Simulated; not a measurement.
**Al2O3: stationary points along a deformation path**

Level of theory: DFT LDA, scalar-relativistic, plane waves, PAW. The runs took a 420 eV cutoff, a Γ-centred 12×12×12 mesh and Gaussian smearing (0.05 eV). No spin polarisation. Energies are free energies at this smearing, counted from the undisturbed cell; pressure is positive in compression.

Zero of the scan (relaxed at this level; this form isn't the usual structure):

```xyz
5
Lattice="1.4941 0.8626 5.7180 -1.4941 0.8626 5.7180 0.0000 -1.7252 5.7180" Properties=species:S:1:pos:R:3 pbc="T T T"
Al    0.0000    0.0000   13.8436
Al    0.0000    0.0000    5.2604
O     0.0000    0.0000   16.6712
O     0.0000    0.0000    7.1685
O     0.0000    0.0000    3.3204
```

At fixed volume and fractional coordinates, lengths along (0.000, 0.000, 1.000) are scaled against those across it; ρ is that ratio over its starting value. V = 8.844 Å³/atom. Δσ is the stress along the axis less the mean stress across it (compression positive).

| ρ | ΔE (meV/atom) | Δσ (GPa) | space group |
| --- | --- | --- | --- |
| 0.850 | 168.3 | 55.61 | R3m |
| 0.920 | 45.2 | 29.03 | R3m |
| 0.960 | 11.0 | 14.52 | R3m |
| 1.000 | 0.0 | -0.01 | R3m |
| 1.050 | 16.4 | -18.46 | R3m |
| 1.100 | 64.0 | -37.35 | R3m |
| 1.200 | 244.8 | -76.40 | R3m |

Problem. How does the stress give the slope of the energy, and where is the energy stationary?

Solution. Along the path d ln(length) is 2/3 d ln ρ on the axis and −1/3 d ln ρ across it, so dE/d ln ρ = −(2/3) V Δσ: the energy falls with ρ where Δσ is positive. Δσ vanishes or changes sign at ρ = 1.000 (R3m), a minimum at 0.0 meV/atom. Pairs of stationary points between two samples would go unseen, and could change a minimum read from distant neighbours into a maximum.

Problem. Integrate that slope from ρ = 1 to 0.850 by the trapezoid rule.

Solution. With V/N in Å³ and 1 eV/Å³ = 160.2 GPa the slopes at ρ = 1.000, 0.960, 0.920, 0.850 are 0, -534, -1068, -2046 meV/atom per unit of ln ρ. The steps add 10.9 + 34.1 + 123.2 = 168.2 meV/atom, against 168.3 from the energies; the trapezoid rule misses the curvature of the slope within each step.

Forces appear on the atoms along this scan, and letting them relax would lower the energy and soften the response.

Cost: 7 runs of about 3.1 core-minutes in all, on Intel Xeon Processor @ 2.50GHz (Skylake/Cascade Lake) (shared hosts).